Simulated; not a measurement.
Crystal: LiCu2P2.

```xyz
5
Lattice="-1.9435 1.9435 4.7750 1.9435 -1.9435 4.7750 1.9435 1.9435 -4.7750" Properties=species:S:1:pos:R:3 pbc="T T T"
Cu    1.9435    0.0000    2.3875
Cu    0.0000    1.9435    2.3875
P     0.0000    0.0000    5.8446
P     0.0000    0.0000    3.7054
Li    0.0000    0.0000    0.0000
```

* Program: an electronic-structure code
* Task: relaxation of cell and atoms
* Functional: PBE
* Potentials or basis: built-in PAW
* Cutoff: 420 eV (not typed: the program's choice for these potentials)
* k mesh: 7 × 7 × 7
* Occupations: fermi-dirac, width 0.05 eV
* Spin: no spin polarisation
* Hubbard terms: Cu d U = 6 eV

At the start: volume 14.43 Å³/atom.

Problem. How do energy, volume and symmetry change on relaxing?

Solution. It ends after 5 steps and the volume is 14.76 Å³/atom (+2.3 %); space group I4/mmm (No. 139, to 0.05 Å).

The path:
```
step  energy change (eV)  largest force (eV/Å)  volume (Å³)
   1              0.0000                0.3289        72.14
   2             -0.0110                0.1846        72.96
   3             -0.0147                0.0157        73.78
   4             -0.0147                0.0018        73.82
   5             -0.0153                0.0018        73.82
```

Final structure:
```
CELL_PARAMETERS angstrom
-1.95545 1.95545 4.82624
1.95545 -1.95545 4.82624
1.95545 1.95545 -4.82624
ATOMIC_POSITIONS crystal
Cu 0.25000 0.75000 0.50000
Cu 0.75000 0.25000 0.50000
P 0.61065 0.61065 0.00000
P 0.38935 0.38935 0.00000
Li 0.00000 0.00000 0.00000
```

Caveat: the plane-wave basis is chosen anew once the cell has moved, so the energies of steps on either side of that aren't comparable; U without spin polarisation on a metal has little footing; the U is typed as a test and isn't derived for this compound.

Timing: the PBE+U cell relaxation behind this (5 atoms in its input) took 15 s of wall time on 2 threads of Arm Neoverse V2, with a peak memory of 0.46 GiB. Command: `dft run input.yaml --threads 2 --pin off --max-ram 5632MiB --backend cpu --events-out ev --progress --plain --runs-dir out`. The host was shared, and the program was a development build.
